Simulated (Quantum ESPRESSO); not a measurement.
The system is Cs.

```
Cs
1.0
    -2.75008    2.75008    4.09724
     2.75008   -2.75008    4.09724
     2.75008    2.75008   -4.09724
Cs
1
Direct
  0.00000 0.00000 0.00000
```

This isn't the form of Cs at room conditions, which is bcc.

```yaml
Program: Quantum ESPRESSO 7.5
Task: single point
Functional: PBE
Potentials_or_basis: SSSP 1.3 efficiency PBE
Cutoff: 748 eV
Density_cutoff: 5987 eV
k_mesh: 7 × 7 × 7
Occupations: fermi-dirac, width 0.05 eV
Spin: no spin polarisation
```

On this cell: pressure -0.1 GPa; band gap on the k mesh none (metal or under the smearing width).

The same run follows on a disturbed copy (cell strained at random at fixed volume):

```
Cs
1.0
    -2.79736    2.74248    4.08119
     2.80496   -2.73774    4.08311
     2.76682    2.70720   -4.07801
Cs
1
Cartesian
  -0.0077 0.0156 0.0090
```

Task: What changes?

Result: The energy (extrapolated to zero smearing) moves by +0.2 meV/atom; pressure -0.1 GPa; band gap on the k mesh none (metal or under the smearing width).

Stress tensor (GPa, compression positive):
```
-0.13  0.00  0.00
 0.00 -0.05  0.00
 0.00  0.00 -0.15
```

Timing: of two timed runs behind this (PBE single point), the shorter took 83 s of wall time and the longer 4.9 min, on one thread of Arm Neoverse V1. Launch command of the longer: `OMP_NUM_THREADS=1 pw.x -in pw.in > pw.out`. The hosts were shared with other jobs, which can slow a run.
